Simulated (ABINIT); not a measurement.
# LaZn (Pm-3m) in ABINIT: equation of state

How stiff is LaZn in PBE, and what volume does it want? The cell is scaled to several volumes.

Program: ABINIT 10.8.3 (patched build). These are calculated values, not measurements. Logs are shortened: lines on timing, memory, paths and dates and some standing lists are left out, and cuts for length are marked. The log counts tension as positive stress, the text compression.

## 1. Starting point

The structure is cubic, space group Pm-3m (No. 221). The conventional cell has a = 3.750 Å, b = 3.750 Å, c = 3.750 Å, α = 90.00°, β = 90.00°, γ = 90.00°. Around La (site symmetry m-3m) lie 8 Zn at 3.25 Å. Zn (site symmetry m-3m) has 8 La at 3.25 Å as nearest neighbours.

## 2. Equation of state, PBE

Contents of run.abi:

```
ndtset 7
getwfk -1
scalecart1 3*0.9795861087
scalecart2 3*0.9864848297
scalecart3 3*0.9932883884
scalecart4 3*1.0000000000
scalecart5 3*1.0066227096
scalecart6 3*1.0131594038
scalecart7 3*1.0196128224

pp_dirpath "./"
pseudos "La.GGA_PBE-JTH.xml, Zn.GGA_PBE-JTH.xml"

acell 3.75 3.75 3.75 Angstrom
rprim
     1.0000000000     0.0000000000     0.0000000000
     0.0000000000     1.0000000000     0.0000000000
     0.0000000000     0.0000000000     1.0000000000
ntypat 2
znucl 57 30
natom 2
typat 1 2
xred
     0.5000000000     0.5000000000     0.5000000000
     0.0000000000     0.0000000000     0.0000000000

ecut 22.0
pawecutdg 44.0

kptopt 1
ngkpt 7 7 7
nshiftk 1
shiftk 0.0 0.0 0.0

ixc 11

nband 19
occopt 3
tsmear 0.00183747

nstep 100
tolvrs 1.0e-9

iomode 3
prtwf 1
prtden 0
prteig 0
prtebands 0
```

Potentials or basis: JTH PAW PBE v2.0.

Started as:

```
$ abinit run.abi > log 2>&1
```

run.abo:

```text
.Version 10.8.3 of ABINIT
 DATASET    1 : space group Pm -3 m (#221); Bravais cP (primitive cubic)
================================================================================
 Values of the parameters that define the memory need for DATASET  1.
     intxc =       0    ionmov =       0      iscf =      17    lmnmax =      32
     lnmax =       8     mgfft =      30  mpssoang =       4    mqgrid =    3001
     natom =       2  nloc_mem =       2    nspden =       1   nspinor =       1
    nsppol =       1      nsym =      48    n1xccc =       1    ntypat =       2
    occopt =       3   xclevel =       2
       mpw =        1663          nfft =       27000          nkpt =          20
 PAW method is used; the additional fine FFT grid is defined by:
   mgfftf=        45    nfftf =     91125
================================================================================
================================================================================
[... 71 lines left out ...]
 DATASET    7 : space group Pm -3 m (#221); Bravais cP (primitive cubic)
================================================================================
 Values of the parameters that define the memory need for DATASET  7.
     intxc =       0    ionmov =       0      iscf =      17    lmnmax =      32
     lnmax =       8     mgfft =      32  mpssoang =       4    mqgrid =    3001
     natom =       2  nloc_mem =       2    nspden =       1   nspinor =       1
    nsppol =       1      nsym =      48    n1xccc =       1    ntypat =       2
    occopt =       3   xclevel =       2
       mpw =        1875          nfft =       32768          nkpt =          20
 PAW method is used; the additional fine FFT grid is defined by:
   mgfftf=        45    nfftf =     91125
================================================================================
================================================================================

--------------------------------------------------------------------------------
------------- Echo of variables that govern the present computation ------------
--------------------------------------------------------------------------------
 -outvars: echo values of preprocessed input variables --------
            acell      7.0864729722E+00  7.0864729722E+00  7.0864729722E+00 Bohr
              amu      1.38905500E+02  6.53900000E+01
             ecut      2.20000000E+01 Hartree
           getwfk          -1
              ixc          11
           jdtset        1    2    3    4    5    6    7
         kptrlatt        7    0    0      0    7    0      0    0    7
          kptrlen1     4.85926734E+01
          kptrlen2     4.89348866E+01
          kptrlen3     4.92723792E+01
          kptrlen4     4.96053108E+01
          kptrlen5     4.99338324E+01
          kptrlen6     5.02580871E+01
          kptrlen7     5.05782110E+01
            natom           2
            nband          19
           ndtset           7
            ngfft1         30      30      30
            ngfft2         30      30      30
            ngfft3         30      30      30
            ngfft4         30      30      30
            ngfft5         32      32      32
            ngfft6         32      32      32
            ngfft7         32      32      32
          ngfftdg          45      45      45
             nkpt          20
            nstep         100
             nsym          48
           ntypat           2
           occopt           3
        pawecutdg      4.40000000E+01 Hartree
         pawxcdev           0
           prtden           0
        prtebands           0
           prteig           0
            rprim1     9.7958610870E-01  0.0000000000E+00  0.0000000000E+00
                       0.0000000000E+00  9.7958610870E-01  0.0000000000E+00
                       0.0000000000E+00  0.0000000000E+00  9.7958610870E-01
            rprim2     9.8648482970E-01  0.0000000000E+00  0.0000000000E+00
                       0.0000000000E+00  9.8648482970E-01  0.0000000000E+00
                       0.0000000000E+00  0.0000000000E+00  9.8648482970E-01
            rprim3     9.9328838840E-01  0.0000000000E+00  0.0000000000E+00
                       0.0000000000E+00  9.9328838840E-01  0.0000000000E+00
                       0.0000000000E+00  0.0000000000E+00  9.9328838840E-01
            rprim4     1.0000000000E+00  0.0000000000E+00  0.0000000000E+00
                       0.0000000000E+00  1.0000000000E+00  0.0000000000E+00
                       0.0000000000E+00  0.0000000000E+00  1.0000000000E+00
            rprim5     1.0066227096E+00  0.0000000000E+00  0.0000000000E+00
                       0.0000000000E+00  1.0066227096E+00  0.0000000000E+00
                       0.0000000000E+00  0.0000000000E+00  1.0066227096E+00
            rprim6     1.0131594038E+00  0.0000000000E+00  0.0000000000E+00
                       0.0000000000E+00  1.0131594038E+00  0.0000000000E+00
                       0.0000000000E+00  0.0000000000E+00  1.0131594038E+00
            rprim7     1.0196128224E+00  0.0000000000E+00  0.0000000000E+00
                       0.0000000000E+00  1.0196128224E+00  0.0000000000E+00
                       0.0000000000E+00  0.0000000000E+00  1.0196128224E+00
          spgroup         221
           tolvrs      1.00000000E-09
           tsmear      1.83747000E-03 Hartree
            typat      1  2
           useylm           1
           xangst1     1.8367239538E+00  1.8367239538E+00  1.8367239538E+00
                       0.0000000000E+00  0.0000000000E+00  0.0000000000E+00
           xangst2     1.8496590557E+00  1.8496590557E+00  1.8496590557E+00
                       0.0000000000E+00  0.0000000000E+00  0.0000000000E+00
           xangst3     1.8624157283E+00  1.8624157283E+00  1.8624157283E+00
                       0.0000000000E+00  0.0000000000E+00  0.0000000000E+00
           xangst4     1.8750000000E+00  1.8750000000E+00  1.8750000000E+00
                       0.0000000000E+00  0.0000000000E+00  0.0000000000E+00
           xangst5     1.8874175805E+00  1.8874175805E+00  1.8874175805E+00
                       0.0000000000E+00  0.0000000000E+00  0.0000000000E+00
           xangst6     1.8996738821E+00  1.8996738821E+00  1.8996738821E+00
                       0.0000000000E+00  0.0000000000E+00  0.0000000000E+00
           xangst7     1.9117740420E+00  1.9117740420E+00  1.9117740420E+00
                       0.0000000000E+00  0.0000000000E+00  0.0000000000E+00
            xcart1     3.4709052416E+00  3.4709052416E+00  3.4709052416E+00
                       0.0000000000E+00  0.0000000000E+00  0.0000000000E+00
            xcart2     3.4953490416E+00  3.4953490416E+00  3.4953490416E+00
                       0.0000000000E+00  0.0000000000E+00  0.0000000000E+00
            xcart3     3.5194556590E+00  3.5194556590E+00  3.5194556590E+00
                       0.0000000000E+00  0.0000000000E+00  0.0000000000E+00
            xcart4     3.5432364861E+00  3.5432364861E+00  3.5432364861E+00
                       0.0000000000E+00  0.0000000000E+00  0.0000000000E+00
            xcart5     3.5667023124E+00  3.5667023124E+00  3.5667023124E+00
                       0.0000000000E+00  0.0000000000E+00  0.0000000000E+00
            xcart6     3.5898633658E+00  3.5898633658E+00  3.5898633658E+00
                       0.0000000000E+00  0.0000000000E+00  0.0000000000E+00
            xcart7     3.6127293540E+00  3.6127293540E+00  3.6127293540E+00
                       0.0000000000E+00  0.0000000000E+00  0.0000000000E+00
             xred      5.0000000000E-01  5.0000000000E-01  5.0000000000E-01
                       0.0000000000E+00  0.0000000000E+00  0.0000000000E+00
            znucl       57.00000   30.00000

================================================================================

 chkinp: Checking input parameters for consistency, jdtset=   1.

 chkinp: Checking input parameters for consistency, jdtset=   2.

 chkinp: Checking input parameters for consistency, jdtset=   3.

 chkinp: Checking input parameters for consistency, jdtset=   4.
[... 31 lines left out ...]
 getcut: wavevector=  0.0000  0.0000  0.0000  ngfft=  30  30  30
         ecut(hartree)=     22.000   => boxcut(ratio)=   2.04678

 Fine grid specifications (used for densities):

 getcut: wavevector=  0.0000  0.0000  0.0000  ngfft=  45  45  45
         ecut(hartree)=     44.000   => boxcut(ratio)=   2.12270

--- Pseudopotential description ------------------------------------------------
- pspini: atom type   1  psp file is ./La.GGA_PBE-JTH.xml
 Pseudopotential format is: paw10
 basis_size (lnmax)=  8 (lmn_size= 32), orbitals=   0   0   1   1   2   2   3   3
 Spheres core radius: rc_sph= 2.51647158
 Shapefunction is SIN type: shapef(r)=[sin(pi*r/rshp)/(pi*r/rshp)]**2
 Radius for shape functions =  1.95079210
 Compensation charge density is not taken into account in XC energy/potential

- pspini: atom type   2  psp file is ./Zn.GGA_PBE-JTH.xml
 Pseudopotential format is: paw10
 basis_size (lnmax)=  6 (lmn_size= 18), orbitals=   0   0   1   1   2   2
 Spheres core radius: rc_sph= 2.30769763
 Shapefunction is SIN type: shapef(r)=[sin(pi*r/rshp)/(pi*r/rshp)]**2
 Radius for shape functions =  1.80965103
 Compensation charge density is not taken into account in XC energy/potential

   1.65129842E+03                                ecore*ucvol(ha*bohr**3)
--------------------------------------------------------------------------------

[... 7 lines left out ...]

     iter   Etot(hartree)      deltaE(h)  residm     nres2
 ETOT  1  -95.870268479312    -9.587E+01 1.131E+00 3.111E+00
 ETOT  2  -96.341448960862    -4.712E-01 7.172E-02 4.155E-01
 ETOT  3  -96.338903110365     2.546E-03 1.004E-01 2.243E-01
 ETOT  4  -96.339140017042    -2.369E-04 1.230E-02 4.057E-02
 ETOT  5  -96.339291478673    -1.515E-04 8.711E-03 2.586E-02
 ETOT  6  -96.339244157077     4.732E-05 1.301E-02 1.934E-03
 ETOT  7  -96.339246522377    -2.365E-06 1.251E-03 4.021E-05
 ETOT  8  -96.339250387759    -3.865E-06 7.315E-04 9.982E-06
 ETOT  9  -96.339250648918    -2.612E-07 1.073E-03 1.015E-05
 ETOT 10  -96.339250634683     1.423E-08 2.966E-04 1.068E-06
 ETOT 11  -96.339250641512    -6.829E-09 8.063E-04 5.638E-08
[... 1255 lines left out ...]
 Cartesian components of stress tensor (hartree/bohr^3)
  sigma(1 1)=  6.46070809E-05  sigma(3 2)=  0.00000000E+00
  sigma(2 2)=  6.46070809E-05  sigma(3 1)=  0.00000000E+00
  sigma(3 3)=  6.46070809E-05  sigma(2 1)=  0.00000000E+00

-Cartesian components of stress tensor (GPa)         [Pressure= -1.9008E+00 GPa]
- sigma(1 1)=  1.90080595E+00  sigma(3 2)=  0.00000000E+00
- sigma(2 2)=  1.90080595E+00  sigma(3 1)=  0.00000000E+00
- sigma(3 3)=  1.90080595E+00  sigma(2 1)=  0.00000000E+00

== END DATASET(S) ==============================================================
================================================================================

 -outvars: echo values of variables after computation  --------
            acell      7.0864729722E+00  7.0864729722E+00  7.0864729722E+00 Bohr
           etotal1    -9.6339250643E+01
           etotal2    -9.6340144289E+01
           etotal3    -9.6340743005E+01
           etotal4    -9.6341070276E+01
           etotal5    -9.6341151676E+01
           etotal6    -9.6341012205E+01
           etotal7    -9.6340673434E+01
            fcart1    -0.0000000000E+00 -0.0000000000E+00 -0.0000000000E+00
                      -0.0000000000E+00 -0.0000000000E+00 -0.0000000000E+00
            fcart2    -0.0000000000E+00 -0.0000000000E+00 -0.0000000000E+00
                      -0.0000000000E+00 -0.0000000000E+00 -0.0000000000E+00
            fcart3    -0.0000000000E+00 -0.0000000000E+00 -0.0000000000E+00
                      -0.0000000000E+00 -0.0000000000E+00 -0.0000000000E+00
            fcart4    -0.0000000000E+00 -0.0000000000E+00 -0.0000000000E+00
                      -0.0000000000E+00 -0.0000000000E+00 -0.0000000000E+00
            fcart5    -0.0000000000E+00 -0.0000000000E+00 -0.0000000000E+00
                      -0.0000000000E+00 -0.0000000000E+00 -0.0000000000E+00
            fcart6    -0.0000000000E+00 -0.0000000000E+00 -0.0000000000E+00
                      -0.0000000000E+00 -0.0000000000E+00 -0.0000000000E+00
            fcart7    -0.0000000000E+00 -0.0000000000E+00 -0.0000000000E+00
                      -0.0000000000E+00 -0.0000000000E+00 -0.0000000000E+00
            rprim1     9.7958610870E-01  0.0000000000E+00  0.0000000000E+00
[... 30 lines left out ...]
           strten6     3.7605204559E-05  3.7605204559E-05  3.7605204559E-05
                       0.0000000000E+00  0.0000000000E+00  0.0000000000E+00
           strten7     6.4607080937E-05  6.4607080937E-05  6.4607080937E-05
                       0.0000000000E+00  0.0000000000E+00  0.0000000000E+00
           xangst1     1.8367239538E+00  1.8367239538E+00  1.8367239538E+00
                       0.0000000000E+00  0.0000000000E+00  0.0000000000E+00
           xangst2     1.8496590557E+00  1.8496590557E+00  1.8496590557E+00
                       0.0000000000E+00  0.0000000000E+00  0.0000000000E+00
           xangst3     1.8624157283E+00  1.8624157283E+00  1.8624157283E+00
                       0.0000000000E+00  0.0000000000E+00  0.0000000000E+00
           xangst4     1.8750000000E+00  1.8750000000E+00  1.8750000000E+00
                       0.0000000000E+00  0.0000000000E+00  0.0000000000E+00
           xangst5     1.8874175805E+00  1.8874175805E+00  1.8874175805E+00
                       0.0000000000E+00  0.0000000000E+00  0.0000000000E+00
           xangst6     1.8996738821E+00  1.8996738821E+00  1.8996738821E+00
                       0.0000000000E+00  0.0000000000E+00  0.0000000000E+00
           xangst7     1.9117740420E+00  1.9117740420E+00  1.9117740420E+00
                       0.0000000000E+00  0.0000000000E+00  0.0000000000E+00
             xred      5.0000000000E-01  5.0000000000E-01  5.0000000000E-01
                       0.0000000000E+00  0.0000000000E+00  0.0000000000E+00
 Calculation completed.
```

It took 2.5 min on 1 thread of Arm Neoverse V2, shared host; peak memory 0.17 GiB.

What came out:

```
Equilibrium volume                      : 26.82 Å³/atom
Bulk modulus                            : 47 GPa
Pressure derivative of the bulk modulus : 4.0
```

Energy against volume, from the lowest point:
```tsv
volume (Å³/atom)	energy (meV/atom)
24.785	25.86
25.313	13.71
25.840	5.56
26.367	1.11
26.895	0.00
27.422	1.90
27.949	6.51
```

Caveat: pressures at fixed basis lie under the slope of the energies. PBE usually gives volumes a little too large and moduli too small.
